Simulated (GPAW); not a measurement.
Runs of GPAW 26.7.0 on Zn. The structure is hexagonal, space group P6_3/mmc (No. 194). Conventional cell: a = 2.670 Å, b = 2.670 Å, c = 4.966 Å, α = 90.00°, β = 90.00°, γ = 120.00°. Around Zn (site symmetry -6m2) lie 12 Zn at 2.67 to 2.92 Å. 

```tsv
level	gap on the mesh (eV)	pressure (GPa)	relaxed volume (Å³/atom)
PBEsol+D3(BJ)	none	0.0	13.49
PBEsol+D4	none	0.1	(a)
PBEsol+D3	none	0.1	13.57
PBEsol+D3(BJ)+ATM	none	0.1	13.64
PBEsol	none	0.0	(b)
```

Alike in all rows: task relaxation of cell and atoms; potentials or basis PAW data sets generated in the run's folder for this functional, pw; no spin polarisation; cell relaxed; k mesh 10 × 10 × 5; cutoff (eV) 600; smearing fermi-dirac 0.05 eV.

Estimate the missing entries.

(a) 13.84; (b) 14.18.

Caveats: the real-space grid changes only in steps as the cell moves; pairwise dispersion overbinds metals, which lowers pressure and volume (some runs).

A gap of «none» marks a metal or a gap under the smearing width.

Cost: 5 timed runs behind this (inputs of 2 atoms) took 93 s to 1.9 min of wall time each (median 1.8 min), on one thread of Arm Neoverse V2. Of these: PBEsol cell relaxation, 93 s; PBEsol+D3 cell relaxation, 1.9 min. Each time covers all that its run computed. The hosts were shared, so the times are rough.
